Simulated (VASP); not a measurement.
Here is a VASP 6.6.1 calculation.

INCAR

```
SYSTEM = TaS2
PREC = Accurate ; ENCUT = 520
EDIFF = 1E-7 ; ISMEAR = 0
SIGMA = 0.02 ; LREAL = .False.
LASPH = .True. ; NELM = 60
ALGO = Fast ; ISIF = 2
LWAVE = .False. ; LCHARG = .True.
GGA = PS ; LELF = .True.
```

KPOINTS

```
regular mesh
0
Gamma
  9 9 9
  0 0 0
```

Contents of POSCAR:

```
TaS2
1.0
    1.6688130158      0.9634896439      6.3284135830
   -1.6688130158      0.9634896439      6.3284135830
    0.0000000000     -1.9269792878      6.3284135830
Ta S
1 2
Direct
    0.1667489900      0.1667489900      0.1667489900
    0.4184459300      0.4184459300      0.4184459300
    0.5818050800      0.5818050800      0.5818050800
```

Potentials or basis: VASP PAW PBE potentials, release 64 (Ta_pv, S).

Command:

```sh
$ cat potpaw_PBE.64/Ta_pv/POTCAR potpaw_PBE.64/S/POTCAR > POTCAR
$ mpirun -np 1 vasp_std > vasp.out
```

Question: Estimate the band gap on the k mesh.

Answer: None (metal or under the smearing width).

Question: Estimate the largest force.

Answer: 0.057 eV/Å.

Question: Estimate the pressure.

Answer: -2.7 GPa.

Forces in eV/Å, atoms in the order of the input:
```
Ta   0.000  0.000  0.001
S    0.000  0.000  0.056
S    0.000  0.000 -0.057
```

Caveat: the PAW data sets were made with another functional, which shifts forces and pressure a little. Spin-orbit coupling is left out, which matters for the levels of Ta.

Timing: the VASP run behind this (3 atoms in its input) needed 2.9 min on one MPI rank of Intel Xeon 6975P-C (Granite Rapids). The host was shared with other jobs.
